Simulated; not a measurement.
## Rb2PdSe2: from a migration barrier to a jump rate

These are results of DFT PBE, scalar-relativistic, plane waves, PAW, not measurements. The runs took a 420 eV cutoff, a Γ-centred 4×4×4 mesh and Gaussian smearing (0.05 eV). No spin polarisation.

In a supercell of 20 sites an atom of Rb jumps into a neighbouring Rb vacancy, a = 3.86 Å from site to site in the perfect crystal, with a cell charge of -1 (uniform background, no finite-size correction). The half-way point, relaxed in its symmetry, lies 0.216 eV above the relaxed vacancy. Take it as the barrier; the order of the saddle wasn't checked, and the cell is small.

Task: With an assumed attempt frequency of 10¹³ s⁻¹, how often does the jump happen, and how fast does the vacancy diffuse?

Result: Transition-state theory gives Γ = ν exp(−E/k_BT), and one such jump direction contributes Γa²/6 to the vacancy's diffusion coefficient averaged over directions:

```
T (K) E/k_BT      Γ (1/s)  Γa²/6 (cm²/s)
  300     8.3   2.4 × 10^9    5.9 × 10^-7
  600     4.2  1.5 × 10^11    3.8 × 10^-5
 1000     2.5  8.2 × 10^11    2.0 × 10^-4
 1500     1.7  1.9 × 10^12    4.7 × 10^-4
```

The rate reaches one jump a second at T = E/(k_B ln 10¹³) = 84 K. The number of equivalent jumps multiplies D if they link up through the crystal; a hop between two sites alone gives no long-range diffusion, which then waits on a higher barrier. In either case the atoms' own diffusion carries the vacancy concentration and a correlation factor besides. Rows above the melting point are formal, and so are rows where E/k_BT falls under about 3, since the theory needs rare jumps.

Task: How much does an error of 0.1 eV in the barrier matter?

Result: It multiplies the rate by exp(0.1 eV/k_BT): 48 at 300 K and 3.2 at 1000 K, more than the usual doubt about ν at low temperature.

Cost: 2 runs of about 25 core-minutes in all, on Intel Xeon Platinum 8488C (Sapphire Rapids) (shared hosts).